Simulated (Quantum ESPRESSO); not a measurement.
The system is CrB2.

```
CELL_PARAMETERS angstrom
2.97000 0.00000 0.00000
-1.48500 2.57210 0.00000
0.00000 0.00000 3.07000
ATOMIC_POSITIONS crystal
Cr 0.00000 0.00000 0.00000
B 0.66667 0.33333 0.50000
B 0.33333 0.66667 0.50000
```

Base run:

| Item | Value |
| --- | --- |
| Program | Quantum ESPRESSO 7.5 |
| Functional | PBEsol |
| Potentials or basis | GBRV 1.5 PBEsol |
| Cutoff | 612 eV |
| Density cutoff | 4898 eV |
| k mesh | 10 × 10 × 9 |
| Occupations | fermi-dirac, width 0.05 eV |
| Spin | collinear spin, ferromagnetic start |
| Starting moments | [3.0, 0.0, 0.0] μB |
| Hubbard terms | Cr d U = 5 eV |

Its results: band gap on the k mesh none (metal or under the smearing width); pressure 18.0 GPa; net moment 2.72 μB per cell; site moments Cr +2.76; B -0.10 μB.

Question: After a change of settings the same cell gave: band gap on the k mesh none (metal or under the smearing width); pressure 24.3 GPa; net moment 2.91 μB per cell; site moments Cr +2.94; B -0.11 μB. Which change was it?
A. hubbard terms from Cr d U = 5 eV to Cr d U = 6 eV
B. hubbard terms from Cr d U = 5 eV to none
C. hubbard terms from Cr d U = 5 eV to Cr d U = 8 eV

Answer: A.

Caveats: a cell with one magnetic atom can't hold antiferromagnetic order, which such compounds often take; the U is typed as a test and isn't derived for this compound.

Wall times with 3 atoms in the input: PBEsol single point, 22 s; PBEsol+U single point (7 runs), 21 to 27 s each. They ran on 2 MPI ranks of Arm Neoverse V1. Each time covers all that its run computed. The hosts were shared with other jobs, which can slow a run.
